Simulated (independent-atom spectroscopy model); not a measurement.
**Electron backscattering and penetration of BaSnF₆**

Material: BaSnF₆, density 5.245 g/cm³ (from a DFT-relaxed cell). Simulated by single-scattering Monte Carlo in a thick homogeneous target (6000 tracks per energy, so values carry statistical noise): Dirac partial-wave elastic cross sections of free atoms and continuous slowing down by the Joy-Luo formula, without straggling or secondary electrons. Tracks are followed down to 3 % of the beam energy or 100 eV, whichever is larger.

Input settings:

```yaml
task: "sem"
elements: ["Ba", "Sn", "F"]
counts: [1, 1, 6]
density: 5.245   # g/cm^3
beam_energy: [3, 7, 30]   # keV
tilt: 0   # deg
```

Beam tilt 0° from the normal.

```tsv
beam (keV)	backscatter coefficient	mean exit energy / beam energy	depth holding 99 % of tracks (nm)	median deposition depth (nm)	radius holding 90 % of exits (nm)
3	0.30	0.70	93	29	44
7	0.31	0.70	330	110	170
30	0.33	0.70	3600	1100	2000
```

Run: 1.4 s of CPU time on 1 thread of Intel(R) Xeon(R) Processor @ 2.60GHz (shared host), peak memory 0.87 GiB.
